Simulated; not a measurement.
# NaYS2 (R-3m): from strained cells to moduli

```
CELL_PARAMETERS angstrom
1.96758 1.13598 6.58967
-1.96758 1.13598 6.58967
0.00000 -2.27196 6.58967
ATOMIC_POSITIONS crystal
Na 0.00000 0.00000 0.00000
Y 0.50000 0.50000 0.50000
S 0.24256 0.24256 0.24256
S 0.75744 0.75744 0.75744
```

The conventional cell has a = 3.935 Å, b = 3.935 Å, c = 19.769 Å, α = 90.00°, β = 90.00°, γ = 120.00°. Na (atom 1) is surrounded by 6 S at 2.90 Å. Y (atom 2) has 6 S at 2.72 Å as nearest neighbours. S (atom 3) has 3 Y at 2.72 Å and 3 Na at 2.90 Å as nearest neighbours.

Computed, not measured; unless marked otherwise by PBEsol, all-electron LAPW, scalar-relativistic. k mesh 6×6×6, strains of ±0.005, fixed occupations, basis error target 1 meV/atom. The cell was relaxed by PAW under this functional.

The cell is trigonal and carries a residual pressure of 0.01 GPa at this level. Each strain component that symmetry leaves independent is applied at ±0.005, the ions relax wherever a strain frees them, and the stress (tension positive, GPa) is read. Shears are engineering strains, γ = 2ε.

| strain | size | σxx | σyy | σzz | σyz | σxz | σxy |
| --- | --- | --- | --- | --- | --- | --- | --- |
| xx | -0.005 | -0.5921 | -0.1748 | -0.0882 | -0.0291 | 0.0000 | 0.0000 |
| xx | +0.005 | 0.5209 | 0.1160 | 0.1605 | 0.0251 | 0.0000 | 0.0000 |
| zz | -0.005 | -0.1558 | -0.1558 | -0.3069 | 0.0000 | 0.0000 | 0.0000 |
| zz | +0.005 | 0.0936 | 0.0936 | 0.3783 | 0.0000 | 0.0000 | 0.0000 |
| yz | -0.005 | -0.0558 | -0.0029 | 0.0363 | -0.1311 | 0.0000 | 0.0000 |
| yz | +0.005 | -0.0017 | -0.0570 | 0.0363 | 0.1334 | 0.0000 | 0.0000 |

A central difference gives one constant, for example C11 ≈ (0.5209 − (-0.5921))/(0.01) = 111.3 GPa; the program then imposes the crystal's symmetry on the whole matrix.

Question: What are the independent elastic constants?

Answer: C11 = 111.3, C12 = 29.1, C13 = 24.9, C14 = 5.4, C33 = 68.5, C44 = 26.5 GPa.

Question: Is the crystal stable against homogeneous strain?

Answer: The least eigenvalue of the 6×6 matrix is 24.7 GPa, so yes.

Question: What moduli does a random aggregate of grains have?

Answer: Voigt and Reuss bounds: B from 47.1 to 49.9 and G from 30.6 to 33.0 GPa; their means are B = 48.5 and G = 31.8 GPa. Then E = 9BG/(3B + G) = 78.2 GPa, ν = (3B − 2G)/(6B + 2G) = 0.231 and B/G = 1.53, on the brittle side of Pugh's 1.75 (a rule of thumb, made for metals; it doesn't predict ductility here).

Question: With the density of 3.307 g/cm³, how fast does sound travel, and what Debye temperature follows?

Answer: 

```
direction  slow (m/s)  middle (m/s)  fast (m/s)
        x        2731          3602        5801
        y        2810          3526        5810
        z        2828          2828        4552
```

The mean of v⁻³ over directions and branches gives v_m = 3396 m/s and θ_D = (ħ/k_B) v_m (6π²n)^(1/3) = 360 K, n being atoms per volume. Young's modulus spans 59 to 102 GPa over directions, and the universal anisotropy index is 0.44.

Question: How far do the constants move if PAW replaces LAPW in the same cell?

Answer: 

```tsv
constant	LAPW (GPa)	PAW (GPa)	difference
C11	111.3	111.3	0.0
C12	29.1	29.1	0.0
C13	24.9	25.0	0.1
C14	5.4	5.4	0.0
C33	68.5	68.5	0.0
C44	26.5	26.4	-0.1
```

Limits of these numbers: the frozen-core PAW files of the compared runs were fitted under PBE, their cores solved anew for this functional.

Run times: of two timed runs behind this (PBEsol elastic-constant; inputs of 4 atoms), the shorter took 73 s of wall time and the longer 6.6 min, on 2 threads of AMD EPYC 7R43 (Zen 3). Launch command: `dft run input.yaml --threads 2 --pin off --max-ram 5120MiB --backend cpu --events-out ev --progress --plain --runs-dir out`. The hosts were shared, so the times are rough. The program was a development build.
